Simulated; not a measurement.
ZrOs: course of a relaxation

Level of theory: DFT PBEsol, scalar-relativistic, plane waves, PAW. (420 eV cutoff, 16×16×16 k-mesh, Gaussian smearing of 0.10 eV, no spin polarisation)

What was changed: biaxial strain in the a-b plane, c and atoms relaxed: +1.0 %.

Spin–orbit coupling is left out, which can shift energies with elements as heavy as these.

Command:

```bash
dft run input.yaml --threads 1 --pin off --max-ram 2560MiB --backend cpu --events-out ev --progress --plain --runs-dir out
```

Input:

```yaml
crystal:
  lattice:
    - [3.2797657308, 0.0, 0.0]
    - [0.0, 3.2797657308, 0.0]
    - [0.0, 0.0, 3.2278090459]
  atoms:
    - { symbol: Zr, position: [0.5, 0.5, 0.5] }
    - { symbol: Os, position: [0.0, 0.0, 0.0] }
basis:
  ecutwfc: 420
kpoints:
  mp_grid: { grid: [16, 16, 16] }
hamiltonian:
  xc: pbesol
scf:
  occupations: { method: gaussian, width: 0.1 }
output:
  forces: true
  stress: true
  eigenvalues: true
relax:
  adjacent_minimum: "off"
  f_tol: 0.008
  max_steps: 40
  cell: { stress_tol: 0.015, fix: [a, b, gamma] }
```

F is the free energy. Steps run on the plane waves of an earlier cell, but the last one, and at times one on the way, on a freshly chosen basis, so a repeated geometry can differ a little in energy. The held parts of the cell keep their stress, so P needn't end at zero.

Steps:

```
step F − F(1) (eV) largest force component (eV/Å) V (Å³/atom) P (GPa)
   1         0.0000                           0.000       17.361    -3.08
   2         0.0005                           0.000       17.269    -1.94
   3        -0.0001                           0.000       17.338    -2.80
   4        -0.0001                           0.000       17.338    -2.80
```

Relaxed structure:

```
CELL_PARAMETERS angstrom
3.27977 0.00000 0.00000
0.00000 3.27977 0.00000
0.00000 0.00000 3.22357
ATOMIC_POSITIONS crystal
Zr 0.50000 0.50000 0.50000
Os 0.00000 0.00000 0.00000
```

Symmetry: P4/mmm, No. 123, tetragonal system. The conventional cell has a = 3.280 Å, b = 3.280 Å, c = 3.224 Å, α = 90.00°, β = 90.00°, γ = 90.00°. Around Zr (site symmetry 4/mmm) lie 8 Os at 2.82 Å and 6 Zr at 3.22 to 3.28 Å. Around Os (site symmetry 4/mmm) lie 8 Zr at 2.82 Å and 6 Os at 3.22 to 3.28 Å.

The run converged. It took 50 s on 1 thread of Arm Neoverse V2, with other jobs on the host, peak memory 0.51 GiB.